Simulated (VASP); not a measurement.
A run of VASP 6.6.1 is set up as follows.

INCAR

```
PREC = Accurate
ENCUT = 800
EDIFF = 1E-8
ISMEAR = 0
SIGMA = 0.01
LREAL = F
LASPH = T
NELM = 100
ALGO = Normal
ISIF = 2
LWAVE = F
LCHARG = F
GGA = PE
LEPSILON = T
```

KPOINTS

```
Automatic mesh
0
Gamma
  14 14 14
```

Contents of POSCAR:

```
GeSe
1.0
    0.0000000000      2.8084536552      2.8084536552
    2.8084536552      0.0000000000      2.8084536552
    2.8084536552      2.8084536552      0.0000000000
Se Ge
1 1
Direct
    0.5000000000      0.5000000000      0.5000000000
    0.0000000000      0.0000000000      0.0000000000
```

Potentials or basis: VASP PAW PBE potentials, release 64 (Se, Ge_d).

Launch:

```sh
$ cat potpaw_PBE.64/Se/POTCAR potpaw_PBE.64/Ge_d/POTCAR > POTCAR
$ mpirun -np 1 vasp_std > vasp.out
```

**Question.** What does it give for the electronic dielectric tensor (diagonal)?

**Answer.** 73.79.

**Question.** Predict the Born charges (mean of the diagonal).

**Answer.** Se -7.85; Ge +7.85 e.

**Question.** Predict the band gap on the k mesh.

**Answer.** 0.14 eV, direct.

Born effective charge tensors (e):
atom 1, Se
```
-7.85  0.00  0.00
 0.00 -7.85  0.00
 0.00  0.00 -7.85
```
atom 2, Ge
```
7.85 0.00 0.00
0.00 7.85 0.00
0.00 0.00 7.85
```

Caveat: the gap is small at this level, which inflates the dielectric constant. A k mesh can miss the band edges.

The VASP run behind this (2 atoms in its input) needed 19 min on one MPI rank of Intel Xeon 6975P-C (Granite Rapids). The host was shared with other jobs.
